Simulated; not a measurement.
# BaFeO3 (Pm-3m): further runs

Runs on BaFeO3. Level: PBEsol. Tasks: single point.

All numbers are computed with an electronic-structure code; they aren't measurements. Logs are shortened: lines on timing, memory, paths and dates and some standing lists are left out, and cuts for length are marked.

## 1. The structure

Symmetry: Pm-3m, No. 221, cubic system. Conventional cell: a = 4.020 Å, b = 4.020 Å, c = 4.020 Å, α = 90.00°, β = 90.00°, γ = 90.00°. Ba (site symmetry m-3m) is surrounded by 12 O at 2.84 Å. Fe (site symmetry m-3m) has 6 O at 2.01 Å as nearest neighbours. O (site symmetry 4/mmm) has 2 Fe at 2.01 Å as nearest neighbours.

## 2. Single point, PBEsol, collinear spin, ferromagnetic start, 12.21 Å³/atom (volume scaled by 0.94)

The input, input.yaml:

```yaml
crystal:
  lattice:
    - [3.937936157, 0.0, 0.0]
    - [0.0, 3.937936157, 0.0]
    - [0.0, 0.0, 3.937936157]
  atoms:
    - { symbol: Ba, position: [0.0, 0.0, 0.0] }
    - { symbol: Fe, position: [0.5, 0.5, 0.5], spin: 3.0 }
    - { symbol: O, position: [0.5, 0.0, 0.5] }
    - { symbol: O, position: [0.0, 0.5, 0.5] }
    - { symbol: O, position: [0.5, 0.5, 0.0] }
kpoints:
  mp_grid: { grid: [7, 7, 7] }
scf:
  occupations: { method: fermi_dirac, width: 0.05 }
hamiltonian:
  xc: pbesol
  pseudopotentials: { kind: all_electron, lapw: { basis_error: 0.001 } }
magnetization:
  spin_polarized: true
output:
  forces: true
  stress: true
  eigenvalues: true
```

Potentials or basis: all-electron LAPW, scalar-relativistic.

The run is started by

```console
$ dft run input.yaml --threads 4 --pin off --max-ram 14336MiB --backend cpu --events-out ev --progress --plain --runs-dir out
```

Log:

```text
Warning: RAYON_NUM_THREADS=4 ignored (pool sized by the plan → 4); use --threads N
LAPW: plane waves up to 10.549 Å⁻¹, error target 1.0e-3 eV per atom; small_component_spin mean_spin; O in spheres of 0.891 Å, 8 of its electrons in bands, Dirac shells []; Fe in spheres of 1.078 Å, 16 of its electrons in bands, Dirac shells []; Ba in spheres of 1.115 Å, 28 of its electrons in bands, Dirac shells [] (how accurate: hamiltonian.pseudopotentials.lapw.basis_error, Limitations)
Engine: dft, aarch64-unknown-linux-gnu
Pseudopotentials: kind: all_electron
Pseudopotential: Ba, LAPW, valence charge 28, lapw/all_electron/scalar/gaussian/Ba, Koelling and Harmon's equation, gaussian nucleus
Pseudopotential: Fe, LAPW, valence charge 16, lapw/all_electron/scalar/gaussian/Fe, Koelling and Harmon's equation, gaussian nucleus
Pseudopotential: O, LAPW, valence charge 8, lapw/all_electron/scalar/gaussian/O, Koelling and Harmon's equation, gaussian nucleus
Functional definition: PBEsol
  exchange = pbesol_x
  correlation = pbesol_c
Crystal: 5 atoms, lattice volume = 61.067 Å³
Basis set: ecut = 423.96690736828884 eV, 1213 PW (Γ), exchange–correlation at level 2
Bands: 43, of which v1, the nominal top of the filled ones, is band 34 counted from 1 (33 counted from 0)
Symmetry: 48 space group operations
Space group: Pm-3m (ITA 221), of the structure as read, at distance tolerance 3.9e-5 Å
Magnetic group: BNS 221.92 (UNI 1594), of the structure as read, at distance tolerance 3.9e-5 Å
k-points: 20 of 343
Non-local potential: Ba, projectors of the file, none
Non-local potential: Fe, projectors of the file, none
Non-local potential: O, projectors of the file, none
Initial density: superposition of atomic densities (chi_scale 0.1, normalization cell, long waves kept (reshape's long-wave potential 0.00 eV rms))
Starting moments: Σ|m| = 3 μB on 1 of 5 sites
Initial wavefunctions: plane waves of lowest kinetic energy (no species holds an atomic orbital)
Functional: x = pbesol(κ = 0.804, μ = 0.12345679012345678), c = pbesol(β = 0.046)
iter 1 solved again at ethr=1.25e-2 eV; its pass at ethr=1.00e-1 eV (dr2=8.49e0 eV) is discarded
SCF iter   1: F=—  HF=-262017.478487 eV  |F-HF|=—  |Δ(HF+E_count)|=         —  Δρ=6.57e-2 (↑4.99e-2 ↓6.57e-2)  dr2=8.48e0  dr2_m=2.79e-1  M=3.991 μB ∫|m|=4.043 μB  β_m=0.30  ethr=1.25e-2  ⟨swp⟩=2.0  Hψ=11080  notcnv=0
Mixer restart at iter 1: flushing history
preconditioner: auto → Resta (q_TF=auto, 2.778 Å⁻¹)  ε∞=4.9  [insulator: Δε(μ)=0.121 eV  Ē_g=14.449 eV  σ=0.050 eV  W_gap=0.52  n_scr=26 (ndim 8)  ℏωp=28.5 eV  f_vac=0.000  D(μ)=0.63/eV (n_scr^D=0)  ε∞_Penn≈4.9]
spin=Collinear: Resta preconditioning applied to the charge; magnetization (m = ρ↑ − ρ↓) channel mixes plain (no charge-response kernel on spin).
iter 2 solved again at ethr=7.26e-4 eV; its pass at ethr=1.25e-2 eV (dr2=4.94e-1 eV) is discarded
SCF iter   2: F=—  HF=-262015.778688 eV  |F-HF|=—  |Δ(HF+E_count)|=    1.70e0  Δρ=2.05e-2 (↑2.05e-2 ↓1.10e-2)  dr2=4.92e-1  dr2_m=5.09e-2  M=3.775 μB ∫|m|=3.812 μB  β_m=0.31  ethr=7.26e-4  ⟨swp⟩=2.0  Hψ=9328  notcnv=0
SCF iter   3: F=—  HF=-262015.654128 eV  |F-HF|=—  |Δ(HF+E_count)|=         —  Δρ=1.62e-2 (↑1.62e-2 ↓1.29e-2)  dr2=4.95e-1  dr2_m=2.90e-2  M=3.811 μB ∫|m|=3.852 μB  β_m=0.49  ethr=7.24e-4  ⟨swp⟩=2.4  Hψ=5576  notcnv=0
the basis was enlarged: its passes take 776.1 KiB over the memory plan, 4 of 4 planned eigensolver slots
SCF iter   4: F=—  HF=-262015.633630 eV  |F-HF|=—  |Δ(HF+E_count)|=   2.05e-2  Δρ=5.02e-3 (↑5.02e-3 ↓2.66e-3)  dr2=2.18e-2  dr2_m=4.27e-3  M=3.811 μB ∫|m|=3.849 μB  β_m=0.51  ethr=7.24e-4  ⟨swp⟩=2.5  Hψ=5357  notcnv=0
SCF iter   5: F=—  HF=-262015.638251 eV  |F-HF|=—  |Δ(HF+E_count)|=         —  Δρ=1.99e-3 (↑1.84e-3 ↓1.99e-3)  dr2=2.25e-3  dr2_m=1.41e-3  M=3.815 μB ∫|m|=3.854 μB  β_m=0.51  ethr=3.21e-5  ⟨swp⟩=2.3  Hψ=5466  notcnv=0
Mixer restart at iter 5: flushing history
SCF iter   6: F=—  HF=-262015.642476 eV  |F-HF|=—  |Δ(HF+E_count)|=   4.23e-3  Δρ=1.44e-3 (↑1.44e-3 ↓6.61e-4)  dr2=2.01e-3  dr2_m=3.08e-4  M=3.815 μB ∫|m|=3.854 μB  β_m=0.61  ethr=3.31e-6  ⟨swp⟩=3.0  Hψ=5541  notcnv=0
SCF iter   7: F=—  HF=-262015.642673 eV  |F-HF|=—  |Δ(HF+E_count)|=   1.96e-4  Δρ=1.20e-3 (↑4.43e-4 ↓1.20e-3)  dr2=1.16e-3  dr2_m=2.51e-4  M=3.813 μB ∫|m|=3.852 μB  β_m=0.59  ethr=2.96e-6  ⟨swp⟩=3.0  Hψ=5465  notcnv=0
SCF iter   8: F=—  HF=-262015.642993 eV  |F-HF|=—  |Δ(HF+E_count)|=   3.20e-4  Δρ=7.81e-5 (↑7.69e-5 ↓7.81e-5)  dr2=1.43e-5  dr2_m=4.36e-7  M=3.812 μB ∫|m|=3.852 μB  β_m=0.67  ethr=1.71e-6  ⟨swp⟩=3.0  Hψ=5512  notcnv=0
SCF iter   9: F=—  HF=-262015.642997 eV  |F-HF|=—  |Δ(HF+E_count)|=   3.93e-6  Δρ=4.74e-5 (↑4.74e-5 ↓3.94e-5)  dr2=7.43e-6  dr2_m=1.01e-7  M=3.812 μB ∫|m|=3.852 μB  β_m=0.72  ethr=2.10e-8  ⟨swp⟩=3.0  Hψ=5375  notcnv=0
SCF iter  10: F=—  HF=-262015.642999 eV  |F-HF|=—  |Δ(HF+E_count)|=   2.17e-6  Δρ=1.57e-5 (↑1.57e-5 ↓1.57e-5)  dr2=7.08e-7  dr2_m=1.89e-8  M=3.812 μB ∫|m|=3.852 μB  β_m=0.86  ethr=1.09e-8  ⟨swp⟩=3.0  Hψ=5455  notcnv=0
SCF iter  11: F=-262015.643000 eV  HF=-262015.643000 eV  |F-HF|=1.68e-8  |Δ(HF+E_count)|=   3.45e-7  Δρ=4.61e-6 (↑4.61e-6 ↓4.61e-6)  dr2=6.61e-8  dr2_m=2.20e-10  M=3.812 μB ∫|m|=3.852 μB  ethr=1.04e-9  ⟨swp⟩=2.8  Hψ=5276  notcnv=0
SCF 1 converged in 11 iterations: F = -262015.643000 eV  dr2 = 6.61e-8
SCF converged after 11 iterations
Magnetization: 3.8124 μB (35.9062 up, 32.0938 down)
Absolute magnetization: 3.8521 μB (∫|ρ↑−ρ↓|)
Spin contamination: 0.0580 ħ² per cell (⟨S²⟩ above its minimum at these occupations)
Per-site moments (μB) at R_I (Å): [(0.013999454611923312, 1.115421242765828), (3.0660686696977884, 1.0779930070340114), (0.19005196207290753, 0.890975042126078), (0.19005196207290753, 0.890975042126078), (0.19005196207290753, 0.890975042126078)]
Free energy (F): -262015.643000 eV
Harris-Foulkes:  -262015.643000 eV  (|F-HF|=1.68e-8)
Internal energy: -262015.636223 eV  (E = F + TS)
E sigma→0 (E₀):  -262015.639611 eV
Entropy (-TS):   -0.006777 eV (-1.355 meV/atom)
Fermi energy:    12.958342 eV
--- Per-component energies (eV) ---
  E_band       = -5212.619067
  E_kinetic    = 276950.115055
  E_xc         = -7473.097055
  E_electrostatic = -531492.654223  (all electrons and nuclei)
  E_smearing   = -0.006777  (= −TS)
  E_closure    = 0.000000  (closes the sum)
  E_atoms      = -261978.016630  (free atoms, spherical and without spin; not in F)
  Σ components = -262015.643000   (vs F -262015.643000, Δ=0.00e0)
  Basis errors (estimates in eV, not in F): energy 5.2e-4 per atom: plane waves 4.7e-4 (2.7e-4 summed), levels above the bands 2.1e-89, relativity 5.7e-8, radial functions 4.7e-5, core shells 3.1e-7; eigenvalues (radial functions only) 1.3e-5; not estimated: angular momenta, meshes, grids; target (lapw.basis_error) 1.0e-3; muffin-tin radii O 0.891 Å, Fe 1.078 Å, Ba 1.115 Å
--- Forces (eV/Å), atoms counted from 1 ---
  atom   1  Ba    -0.00000000    -0.00000000     0.00000000
  atom   2  Fe     0.00000000    -0.00000000     0.00000000
  atom   3  O     -0.00000000    -0.00000000     0.00000000
  atom   4  O      0.00000000    -0.00000000     0.00000000
  atom   5  O     -0.00000000    -0.00000000     0.00000000
  max |Σ_I F_I| component: 3.31e-29 eV/Å
--- Stress (GPa, compression-positive) ---
       -4.813188      -0.000000       0.000000
       -0.000000      -4.813188       0.000000
        0.000000       0.000000      -4.813188
  P = ⅓ Tr σ = -4.8132 GPa (-48.132 kbar)
--- Band table (eV; the first three rows and the last of 40) ---
  k-point 0 ↑: bands = ["-490.3021", "-490.3021", "-490.3021", "-221.0536", "-158.2723", "-158.2723", "-158.2723", "-76.9101", "-67.2090", "-67.2090", "-67.2071", "-67.2071", "-67.2071", "-43.0217", "-43.0217", "-43.0217", "-11.9270", "-4.9789", "-3.9488", "-3.9488", "2.8349", "2.8349", "2.8349", "9.0976", "9.0976", "9.0976", "9.3695", "9.3695", "9.3695", "10.6040", "10.6040", "11.0411", "11.0411", "11.0411", "12.1058", "12.1058", "12.1058", "17.6924", "17.6924", "19.5909", "20.9031", "20.9031", "20.9031"]
  k-point 1 ↑: bands = ["-490.3021", "-490.3021", "-490.3021", "-221.0536", "-158.2723", "-158.2723", "-158.2723", "-76.9101", "-67.2090", "-67.2090", "-67.2072", "-67.2072", "-67.2071", "-43.0220", "-43.0217", "-43.0217", "-11.8973", "-4.9952", "-3.9925", "-3.9419", "2.8812", "2.8812", "2.9399", "8.4209", "9.0273", "9.0273", "9.2313", "9.2313", "9.3733", "10.6035", "10.8236", "10.8772", "11.1370", "11.1370", "12.0721", "12.0721", "12.2260", "18.0585", "18.0965", "20.0744", "20.9468", "21.2094", "21.2094"]
  k-point 2 ↑: bands = ["-490.3021", "-490.3021", "-490.3021", "-221.0536", "-158.2723", "-158.2723", "-158.2723", "-76.9101", "-67.2090", "-67.2090", "-67.2072", "-67.2072", "-67.2071", "-43.0226", "-43.0216", "-43.0216", "-11.8288", "-5.0744", "-4.0376", "-3.9264", "2.9905", "2.9905", "3.1713", "7.4604", "8.8601", "8.8601", "8.9593", "8.9593", "9.3817", "10.5366", "10.5818", "10.6136", "11.2719", "11.2719", "12.0640", "12.0640", "12.7135", "18.9038", "19.1208", "21.0547", "21.3285", "21.9085", "21.9085"]
  k-point 19 ↓: bands = ["-490.1446", "-490.1446", "-490.1446", "-221.0509", "-158.2695", "-158.2695", "-158.2695", "-73.2618", "-67.2052", "-67.2052", "-67.2035", "-67.2035", "-67.2035", "-39.4679", "-39.4679", "-39.4679", "-11.5606", "-3.8862", "-3.7744", "-3.7744", "2.1620", "2.1620", "2.2899", "6.6697", "8.3044", "8.3044", "9.9570", "10.1428", "10.1428", "12.4764", "12.4764", "12.5647", "14.4557", "14.4737", "14.4737", "16.9477", "16.9477", "19.7767", "19.8111", "19.8111", "22.8197", "22.8197", "23.4951"]
```

It took 21 s on 4 threads of Arm Neoverse V1, shared host; peak memory 0.66 GiB.

What came out:

| Property | Result |
| --- | --- |
| Free energy | -262015.6430 eV |
| Pressure | -4.8 GPa |
| Band gap on the k mesh | none (metal or under the smearing width) |
| Net moment | 3.81 μB per cell |
| Absolute moment | 3.85 μB per cell |
| Site moments | Ba +0.01; Fe +3.07; O +0.19 μB |

Caveat: a cell with one magnetic atom can't hold antiferromagnetic order, which such compounds often take; semilocal functionals often make such compounds metallic where correlation or magnetic order opens a gap, which also shifts bond lengths.

## 3. Single point, PBEsol, collinear spin, ferromagnetic start, 12.47 Å³/atom (volume scaled by 0.96)

Changes to input.yaml since step 2:

```diff
@@ -2,5 +2,5 @@
   lattice:
-    - [3.937936157, 0.0, 0.0]
-    - [0.0, 3.937936157, 0.0]
-    - [0.0, 0.0, 3.937936157]
+    - [3.9656690155, 0.0, 0.0]
+    - [0.0, 3.9656690155, 0.0]
+    - [0.0, 0.0, 3.9656690155]
   atoms:
```

Potentials or basis: all-electron LAPW, scalar-relativistic.

The run is started by

```console
$ dft run input.yaml --threads 4 --pin off --max-ram 14336MiB --backend cpu --events-out ev --progress --plain --runs-dir out
```

Run time: 22 s. Hardware: 4 threads of Arm Neoverse V1, shared host; peak memory 0.67 GiB.

Results (log left out):

```
Free energy            : -262015.5923 eV
Pressure               : -7.6 GPa
Band gap on the k mesh : none (metal or under the smearing width)
Net moment             : 3.83 μB per cell
Absolute moment        : 3.88 μB per cell
Site moments           : Ba +0.01; Fe +3.10; O +0.19 μB
```

Caveat: a cell with one magnetic atom can't hold antiferromagnetic order, which such compounds often take; semilocal functionals often make such compounds metallic where correlation or magnetic order opens a gap, which also shifts bond lengths.

## 4. Single point, PBEsol, collinear spin, ferromagnetic start, 12.73 Å³/atom (volume scaled by 0.98)

Changes to input.yaml since step 3:

```diff
@@ -2,5 +2,5 @@
   lattice:
-    - [3.9656690155, 0.0, 0.0]
-    - [0.0, 3.9656690155, 0.0]
-    - [0.0, 0.0, 3.9656690155]
+    - [3.9930193213, 0.0, 0.0]
+    - [0.0, 3.9930193213, 0.0]
+    - [0.0, 0.0, 3.9930193213]
   atoms:
```

The run is started by

```console
$ dft run input.yaml --threads 4 --pin off --max-ram 14336MiB --backend cpu --events-out ev --progress --plain --runs-dir out
```

Run time: 21 s. Hardware: 4 threads of Arm Neoverse V1, shared host; peak memory 0.67 GiB.

The run converged. Its results:

```yaml
Free_energy: -262015.5203 eV
Pressure: -10.1 GPa
Band_gap_on_the_k_mesh: none (metal or under the smearing width)
Net_moment: 3.85 μB per cell
Absolute_moment: 3.90 μB per cell
Site_moments: Ba +0.01; Fe +3.13; O +0.19 μB
```

Caveat: a cell with one magnetic atom can't hold antiferromagnetic order, which such compounds often take; semilocal functionals often make such compounds metallic where correlation or magnetic order opens a gap, which also shifts bond lengths.

## 5. Single point, PBEsol, collinear spin, ferromagnetic start, 12.99 Å³/atom

Changes to input.yaml since step 4:

```diff
@@ -2,5 +2,5 @@
   lattice:
-    - [3.9930193213, 0.0, 0.0]
-    - [0.0, 3.9930193213, 0.0]
-    - [0.0, 0.0, 3.9930193213]
+    - [4.02, 0.0, 0.0]
+    - [0.0, 4.02, 0.0]
+    - [0.0, 0.0, 4.02]
   atoms:
```

The run is started by

```console
$ dft run input.yaml --threads 4 --pin off --max-ram 14336MiB --backend cpu --events-out ev --progress --plain --runs-dir out
```

Run time: 21 s. Hardware: 4 threads of Arm Neoverse V1, shared host; peak memory 0.67 GiB.

Results (log left out):

| Property | Result |
| --- | --- |
| Free energy | -262015.4295 eV |
| Pressure | -12.3 GPa |
| Band gap on the k mesh | none (metal or under the smearing width) |
| Net moment | 3.86 μB per cell |
| Absolute moment | 3.92 μB per cell |
| Site moments | Ba +0.01; Fe +3.15; O +0.18 μB |

Caveat: a cell with one magnetic atom can't hold antiferromagnetic order, which such compounds often take; semilocal functionals often make such compounds metallic where correlation or magnetic order opens a gap, which also shifts bond lengths.

## 6. Single point, PBEsol, collinear spin, ferromagnetic start, 13.25 Å³/atom (volume scaled by 1.02)

Changes to input.yaml since step 5:

```diff
@@ -2,5 +2,5 @@
   lattice:
-    - [4.02, 0.0, 0.0]
-    - [0.0, 4.02, 0.0]
-    - [0.0, 0.0, 4.02]
+    - [4.0466232924, 0.0, 0.0]
+    - [0.0, 4.0466232924, 0.0]
+    - [0.0, 0.0, 4.0466232924]
   atoms:
```

Potentials or basis: all-electron LAPW, scalar-relativistic.

The run is started by

```console
$ dft run input.yaml --threads 4 --pin off --max-ram 14336MiB --backend cpu --events-out ev --progress --plain --runs-dir out
```

It took 21 s on 4 threads of Arm Neoverse V1, shared host; peak memory 0.68 GiB.

It converged, with:

* Free energy: -262015.3219 eV
* Pressure: -14.2 GPa
* Band gap on the k mesh: none (metal or under the smearing width)
* Net moment: 3.87 μB per cell
* Absolute moment: 3.93 μB per cell
* Site moments: Ba +0.01; Fe +3.18; O +0.18 μB

Caveat: a cell with one magnetic atom can't hold antiferromagnetic order, which such compounds often take; semilocal functionals often make such compounds metallic where correlation or magnetic order opens a gap, which also shifts bond lengths.

## 7. Single point, PBEsol, collinear spin, ferromagnetic start, 13.51 Å³/atom (volume scaled by 1.04)

Changes to input.yaml since step 6:

```diff
@@ -2,5 +2,5 @@
   lattice:
-    - [4.0466232924, 0.0, 0.0]
-    - [0.0, 4.0466232924, 0.0]
-    - [0.0, 0.0, 4.0466232924]
+    - [4.0729008034, 0.0, 0.0]
+    - [0.0, 4.0729008034, 0.0]
+    - [0.0, 0.0, 4.0729008034]
   atoms:
```

The run is started by

```console
$ dft run input.yaml --threads 4 --pin off --max-ram 14336MiB --backend cpu --events-out ev --progress --plain --runs-dir out
```

Wall time 21 s (4 threads of Arm Neoverse V1, shared host); peak memory 0.68 GiB.

Results (log left out):

| Quantity | Value |
| --- | --- |
| Free energy | -262015.1995 eV |
| Pressure | -15.9 GPa |
| Band gap on the k mesh | none (metal or under the smearing width) |
| Net moment | 3.88 μB per cell |
| Absolute moment | 3.95 μB per cell |
| Site moments | Ba +0.01; Fe +3.20; O +0.18 μB |

Caveat: a cell with one magnetic atom can't hold antiferromagnetic order, which such compounds often take; semilocal functionals often make such compounds metallic where correlation or magnetic order opens a gap, which also shifts bond lengths.

## 8. Single point, PBEsol, collinear spin, ferromagnetic start, 13.77 Å³/atom (volume scaled by 1.06)

Changes to input.yaml since step 7:

```diff
@@ -2,5 +2,5 @@
   lattice:
-    - [4.0729008034, 0.0, 0.0]
-    - [0.0, 4.0729008034, 0.0]
-    - [0.0, 0.0, 4.0729008034]
+    - [4.0988435461, 0.0, 0.0]
+    - [0.0, 4.0988435461, 0.0]
+    - [0.0, 0.0, 4.0988435461]
   atoms:
```

The run is started by

```console
$ dft run input.yaml --threads 4 --pin off --max-ram 14336MiB --backend cpu --events-out ev --progress --plain --runs-dir out
```

Wall time 20 s (4 threads of Arm Neoverse V1, shared host); peak memory 0.68 GiB.

It converged, with:

```
Free energy            : -262015.0641 eV
Pressure               : -17.4 GPa
Band gap on the k mesh : none (metal or under the smearing width)
Net moment             : 3.90 μB per cell
Absolute moment        : 3.97 μB per cell
Site moments           : Ba +0.01; Fe +3.22; O +0.18 μB
```

Caveat: a cell with one magnetic atom can't hold antiferromagnetic order, which such compounds often take; semilocal functionals often make such compounds metallic where correlation or magnetic order opens a gap, which also shifts bond lengths.

## 9. For comparison

An earlier run on the cell as given: functional PBEsol; potentials or basis all-electron LAPW, scalar-relativistic; cutoff 406 eV (chosen from the basis error); basis error allowed 0.001 eV/atom; k mesh 7 × 7 × 7; occupations fermi-dirac, width 0.05 eV; collinear spin, ferromagnetic start; starting moments [0.0, 3.0, 0.0, 0.0, 0.0] μB.

- Pressure: -12.3 GPa
- Band gap on the k mesh: none (metal or under the smearing width)
- Net moment: 3.86 μB per cell
- Absolute moment: 3.92 μB per cell
- Site moments: Ba +0.01; Fe +3.15; O +0.18 μB
- Loewdin charges: Ba +1.74; Fe +1.45; O -0.92 e
